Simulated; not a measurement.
The system is CuO.

```
Cu O
1.0
     0.00000    2.11656    2.11656
     2.11656    0.00000    2.11656
     2.11656    2.11656    0.00000
Cu O
1 1
Direct
  0.02950 0.02810 0.90803
  0.47050 0.47190 0.59197
```

The cell comes from a database or a generator and needn't be the stable form of this composition.

Base run:

| Quantity | Value |
| --- | --- |
| Program | unnamed code |
| Functional | PBEsol |
| Potentials or basis | built-in PAW |
| Cutoff | 420 eV |
| Density cutoff | 1680 eV |
| k mesh | 11 × 11 × 11 |
| Occupations | fermi-dirac, width 0.05 eV |
| Spin | no spin polarisation |
| Hubbard terms | Cu d U = 4.5 eV |

Its results: band gap on the k mesh none (metal or under the smearing width); pressure 11.3 GPa; largest force 1.069 eV/Å.

Q: The run is repeated on the same cell with these changes: hubbard terms from Cu d U = 4.5 eV to none; hubbard projectors from ortho-atomic (the default) to none. What comes out?

A: Band gap on the k mesh none (metal or under the smearing width); pressure 9.1 GPa; largest force 0.778 eV/Å.

Caveats: an odd number of electrons without spin polarisation forces a metal; a magnetic or distorted state may lie lower; the run has no spin polarisation; the PAW data sets come from PBE, with cores solved anew for the run's functional, which leaves a small shift of forces and pressure; U without spin polarisation on a metal has little footing (some runs); semilocal functionals often make such compounds metallic where correlation or magnetic order opens a gap, which also shifts bond lengths (some runs).

Not every run made on this cell is shown here.

Wall time of the runs with 2 atoms in the input: PBEsol band structure, 19 s; PBEsol+U band structure, 25 s. They ran on 2 threads of Arm Neoverse V1. Launch command: `dft run input.yaml --threads 2 --pin off --max-ram 5632MiB --backend cpu --events-out ev --progress --plain --runs-dir out`. The times give a sense of scale, and aren't a controlled comparison. The hosts were shared, and the program was a development build.
